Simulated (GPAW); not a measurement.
# SrFeO3 (Pm-3m) in GPAW: settings compared, part 2 of 2

GPAW 26.7.0. Earlier steps stand in the parts before.

### 4 Band structure, PBEsol, collinear spin, ferromagnetic start, spin-orbit coupling

File run.py:

```python
import numpy as np
from ase.dft.bandgap import bandgap
from ase.io import read, write
from ase.units import GPa
from gpaw import GPAW, PW, setup_paths
from gpaw.spinorbit import soc_eigenstates

setup_paths.insert(0, '.')

atoms = read('SrFeO3.cif')
atoms.set_initial_magnetic_moments([0.0, 3.0, 0.0, 0.0, 0.0])

calc = GPAW(mode=PW(800),
            xc='PBEsol',
            kpts={'size': (5, 5, 5), 'gamma': True},
            occupations={'name': 'fermi-dirac', 'width': 0.05},
            nbands=33,
            convergence={'density': 1e-05, 'energy': 1e-05},
            maxiter=150,
            txt='gpaw.txt')
atoms.calc = calc
energy = atoms.get_potential_energy()
forces = atoms.get_forces()
stress = atoms.get_stress()
calc.write('gs.gpw')
write('result.traj', atoms)
print(f'Energy: {energy:.6f} eV')
print('Forces (eV/A):')
print(forces.round(4))
print('Stress (GPa):', (stress / GPa).round(3))
print('Moments:', calc.get_magnetic_moments().round(3))
print('Fermi level:', round(calc.get_fermi_level(), 4), 'eV')
print(f'Gap: {bandgap(calc)[0]:.4f} eV, direct: {bandgap(calc, direct=True)[0]:.4f} eV')

path = atoms.cell.bandpath('GXMGRX,MR', npoints=80, eps=1e-4)
bs_calc = calc.fixed_density(kpts=path, symmetry='off', nbands=48,
                             convergence={'bands': 'CBM+6.0', 'eigenstates': 1e-6}, txt='bands.txt')
bs = bs_calc.band_structure()
bs.write('bs.json')
print(f'Gap on the path: {bandgap(bs_calc)[0]:.4f} eV')

soc = soc_eigenstates(bs_calc, theta=90, phi=45)
np.savetxt('soc_bands.dat', soc.eigenvalues(), fmt='%.4f')
mesh = soc_eigenstates('gs.gpw', theta=90, phi=45)
np.savetxt('soc_mesh.dat', mesh.eigenvalues(), fmt='%.4f')
print('Fermi level with spin-orbit coupling:', round(mesh.fermi_level, 4), 'eV')
```

File SrFeO3.cif:

```cif
data_SrFeO3
_cell_length_a 3.82881379
_cell_length_b 3.82881379
_cell_length_c 3.82881379
_cell_angle_alpha 90.00000000
_cell_angle_beta 90.00000000
_cell_angle_gamma 90.00000000
_space_group_name_H-M_alt 'Pm-3m'
_space_group_name_Hall '-P 4 2 3'
_space_group_IT_number 221
loop_
_space_group_symop_operation_xyz
'x,y,z'
'-x,-y,-z'
'-y,x,z'
'y,-x,-z'
'-x,-y,z'
'x,y,-z'
'y,-x,z'
'-y,x,-z'
'x,-y,-z'
'-x,y,z'
'-y,-x,-z'
'y,x,z'
'-x,y,-z'
'x,-y,z'
'y,x,-z'
'-y,-x,z'
'z,x,y'
'-z,-x,-y'
'z,-y,x'
'-z,y,-x'
'z,-x,-y'
'-z,x,y'
'z,y,-x'
'-z,-y,x'
'-z,x,-y'
'z,-x,y'
'-z,-y,-x'
'z,y,x'
'-z,-x,y'
'z,x,-y'
'-z,y,x'
'z,-y,-x'
'y,z,x'
'-y,-z,-x'
'x,z,-y'
'-x,-z,y'
'-y,z,-x'
'y,-z,x'
'-x,z,y'
'x,-z,-y'
'-y,-z,x'
'y,z,-x'
'-x,-z,-y'
'x,z,y'
'y,-z,-x'
'-y,z,x'
'x,-z,y'
'-x,z,-y'
loop_
_atom_site_label
_atom_site_type_symbol
_atom_site_symmetry_multiplicity
_atom_site_Wyckoff_symbol
_atom_site_fract_x
_atom_site_fract_y
_atom_site_fract_z
_atom_site_occupancy
Sr1 Sr 1 a 0.0000000000 0.0000000000 0.0000000000 1
Fe1 Fe 1 b 0.5000000000 0.5000000000 0.5000000000 1
O1 O 3 c 0.5000000000 0.5000000000 0.0000000000 1
```

The run is started by

```bash
$ gpaw-setup -f PBEsol Fe O Sr
$ OMP_NUM_THREADS=1 python run.py
```

It converged, with:

* Free energy: -38.1280 eV
* Pressure: -4.7 GPa
* Band gap along the path: none (metal or under the smearing width)
* Net moment: 3.10 μB per cell
* Site moments: Sr +0.01; Fe +2.60; O +0.09 μB

Levels at the corners of the path, in eV from the Fermi level:
```csv
point,band 33,band 34,band 35,band 36,band 37,band 38,band 39,band 40
Γ,-1.40,-1.37,-1.21,-1.18,-1.16,-0.92,-0.89,-0.87
X,-1.72,-1.70,-1.01,-0.98,-0.83,0.29,0.49,0.84
M,-1.26,-1.07,-0.99,-0.72,0.76,0.77,0.90,1.14
Γ,-1.40,-1.37,-1.21,-1.18,-1.16,-0.92,-0.89,-0.87
R,-0.63,-0.63,-0.62,1.12,1.14,1.16,2.71,2.71
X,-1.72,-1.70,-1.01,-0.98,-0.83,0.29,0.49,0.84
M,-1.26,-1.07,-0.99,-0.72,0.76,0.77,0.90,1.14
R,-0.63,-0.63,-0.62,1.12,1.14,1.16,2.71,2.71
```

Caveat: spin-orbit coupling was added after a scalar SCF, so levels and gaps hold it while energy, forces, pressure and moments don't; this program's spin-orbit splittings come out too wide for heavy elements; a cell with one magnetic atom can't hold antiferromagnetic order, which such compounds often take; semilocal functionals often make such compounds metallic where correlation or magnetic order opens a gap, which also shifts bond lengths.

### 5 Band structure, PBE, collinear spin, ferromagnetic start

File run.py:

```python
from ase.dft.bandgap import bandgap
from ase.io import read, write
from ase.units import GPa
from gpaw import GPAW, PW, setup_paths

setup_paths.insert(0, '.')

atoms = read('POSCAR')
atoms.set_initial_magnetic_moments([0.0, 3.0, 0.0, 0.0, 0.0])

calc = GPAW(mode=PW(800),
            xc='PBE',
            kpts={'size': (5, 5, 5), 'gamma': True},
            occupations={'name': 'fermi-dirac', 'width': 0.05},
            setups={'Fe': 'jth', 'O': 'jth', 'Sr': 'jth'},
            nbands=-15,
            convergence={'density': 1e-05, 'energy': 1e-05},
            maxiter=150,
            txt='gpaw.txt')
atoms.calc = calc
energy = atoms.get_potential_energy()
forces = atoms.get_forces()
stress = atoms.get_stress()
calc.write('gs.gpw')
write('result.traj', atoms)
print(f'Energy: {energy:.6f} eV')
print('Forces (eV/A):')
print(forces.round(4))
print('Stress (GPa):', (stress / GPa).round(3))
print('Moments:', calc.get_magnetic_moments().round(3))
print('Fermi level:', round(calc.get_fermi_level(), 4), 'eV')
print(f'Gap: {bandgap(calc)[0]:.4f} eV, direct: {bandgap(calc, direct=True)[0]:.4f} eV')

path = atoms.cell.bandpath('GXMGRX,MR', npoints=80, eps=1e-4)
bs_calc = calc.fixed_density(kpts=path, symmetry='off', nbands=-26,
                             convergence={'bands': 'CBM+6.0', 'eigenstates': 1e-6}, txt='bands.txt')
bs = bs_calc.band_structure()
bs.write('bs.json')
print(f'Gap on the path: {bandgap(bs_calc)[0]:.4f} eV')
```

File POSCAR:

```
SrFeO3
1.0
    3.8288137933      0.0000000000      0.0000000000
    0.0000000000      3.8288137933      0.0000000000
    0.0000000000      0.0000000000      3.8288137933
Sr Fe O
1 1 3
Direct
    0.0000000000      0.0000000000      0.0000000000
    0.5000000000      0.5000000000      0.5000000000
    0.5000000000      0.5000000000      0.0000000000
    0.5000000000      0.0000000000      0.5000000000
    0.0000000000      0.5000000000      0.5000000000
```

Potentials or basis: JTH PAW 2.0, PBE, pw.

The run is started by

```bash
$ OMP_NUM_THREADS=1 python run.py
```

The run converged. Its results:

* Free energy: -37.0705 eV
* Pressure: -0.5 GPa
* Band gap along the path: none (metal or under the smearing width)
* Net moment: 3.10 μB per cell
* Site moments: Sr +0.01; Fe +2.62; O +0.10 μB

Levels at the corners of the path, in eV from the Fermi level:
Spin up:
```tsv
point	band 20	band 21	band 22	band 23	band 24	band 25	band 26	band 27	band 28
Γ	-2.21	-2.16	-2.16	-1.43	-1.43	-1.43	4.89	4.89	5.95
X	-2.15	-1.95	-1.95	-1.05	-1.05	0.50	6.83	7.09	7.76
M	-1.59	-1.32	-1.32	-1.11	-0.99	2.69	7.60	7.81	9.20
Γ	-2.21	-2.16	-2.16	-1.43	-1.43	-1.43	4.89	4.89	5.95
R	-1.17	-1.03	-1.03	-1.03	2.70	2.70	6.52	6.52	6.52
X	-2.15	-1.95	-1.95	-1.05	-1.05	0.50	6.83	7.09	7.76
M	-1.59	-1.32	-1.32	-1.11	-0.99	2.69	7.60	7.81	9.20
R	-1.17	-1.03	-1.03	-1.03	2.70	2.70	6.52	6.52	6.52
```
Spin down:
```tsv
point	band 17	band 18	band 19	band 20	band 21	band 22	band 23	band 24
Γ	-1.89	-1.24	-1.24	-1.24	-0.87	-0.87	-0.87	0.27
X	-3.26	-2.74	-1.76	-1.76	-0.81	0.28	0.85	0.85
M	-3.82	-2.28	-2.28	-0.76	0.76	0.76	0.90	1.12
Γ	-1.89	-1.24	-1.24	-1.24	-0.87	-0.87	-0.87	0.27
R	-4.57	-0.67	-0.67	-0.67	1.14	1.14	1.14	4.17
X	-3.26	-2.74	-1.76	-1.76	-0.81	0.28	0.85	0.85
M	-3.82	-2.28	-2.28	-0.76	0.76	0.76	0.90	1.12
R	-4.57	-0.67	-0.67	-0.67	1.14	1.14	1.14	4.17
```

Caveat: the program truncates these outside data sets; a cell with one magnetic atom can't hold antiferromagnetic order, which such compounds often take; semilocal functionals often make such compounds metallic where correlation or magnetic order opens a gap, which also shifts bond lengths.

### 6 The runs side by side

```tsv
level	potentials or basis	spin	band points	spin axis theta (degrees)	spin axis phi (degrees)	soc after scf	data set	pressure (GPa)	moment (μB)
PBE	GPAW PAW data sets (gpaw-data 1.2.1), pw	collinear, ferromagnetic start, SOC	80	54.7	45	second variation	-	2.4	3.10
LDA	PAW data sets generated in the run's folder for this functional, pw	collinear, ferromagnetic start	60	-	-	-	-	-11.8	3.09
PBEsol	PAW data sets generated in the run's folder for this functional, pw	collinear, ferromagnetic start, SOC	80	90	45	second variation	-	-4.7	3.10
PBE	JTH PAW 2.0, PBE, pw	collinear, ferromagnetic start	80	-	-	-	Fe jth, O jth, Sr jth	-0.5	3.10
```

Alike in all rows: task band structure; cell as given; k mesh 5 × 5 × 5; cutoff (eV) 800; smearing fermi-dirac 0.05 eV.

Caveats: a cell with one magnetic atom can't hold antiferromagnetic order, which such compounds often take; semilocal functionals often make such compounds metallic where correlation or magnetic order opens a gap, which also shifts bond lengths; spin-orbit coupling was added after a scalar SCF, so levels and gaps hold it while energy, forces, pressure and moments don't (some runs); this program's spin-orbit splittings come out too wide for heavy elements (some runs); the program truncates these outside data sets (some runs).

Total energies depend on the potentials used, so only differences within one code and one set of settings carry meaning.
